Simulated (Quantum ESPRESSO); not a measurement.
The system is HgTe.

```
Hg Te
1.0
    -3.04560    3.04560    1.55941
     3.04560   -3.04560    1.55941
     3.04560    3.04560   -1.55941
Hg Te
1 1
Cartesian
  0.0000 3.0456 0.7797
  0.0000 0.0000 0.0000
```

Measurements of this composition are mostly on another form, of space group No. 216.

- Program: Quantum ESPRESSO 7.5
- Task: single point
- Functional: PBEsol
- Potentials or basis: GBRV 1.5 PBEsol
- Cutoff: 612 eV
- Density cutoff: 4898 eV
- k mesh: 10 × 10 × 10
- Occupations: fermi-dirac, width 0.05 eV
- Spin: no spin polarisation

On this cell: pressure -3.3 GPa; largest force under 0.003 eV/Å; band gap on the k mesh none (metal or under the smearing width).

The same run follows on a disturbed copy (atoms moved at random, drawn with an rms of 0.05 Å):

```
CELL_PARAMETERS angstrom
-3.04560 3.04560 1.55941
3.04560 -3.04560 1.55941
3.04560 3.04560 -1.55941
ATOMIC_POSITIONS crystal
Hg 0.75864 0.25433 0.50430
Te 0.99505 0.99696 0.99825
```

Problem. What changes?

Solution. The energy (extrapolated to zero smearing) moves by +0.4 meV/atom; pressure -3.3 GPa; largest force 0.041 eV/Å; band gap on the k mesh none (metal or under the smearing width).

Forces in eV/Å, atoms in the order of the input:
```
Hg   0.001 -0.041 -0.003
Te  -0.001  0.041  0.003
```

Stress tensor (GPa, compression positive):
```
-4.76  0.00  0.00
 0.00 -4.64 -0.01
 0.00 -0.01 -0.43
```

Of two timed runs behind this (PBEsol single point; inputs of 2 atoms), the shorter took 23 s of wall time and the longer 65 s, on 2 MPI ranks of AMD EPYC 9R45 (Zen 5). Launch command of the longer: `OMP_NUM_THREADS=1 mpirun -n 2 pw.x -nk 2 -in pw.in > pw.out`. The hosts were shared with other jobs, which can slow a run.
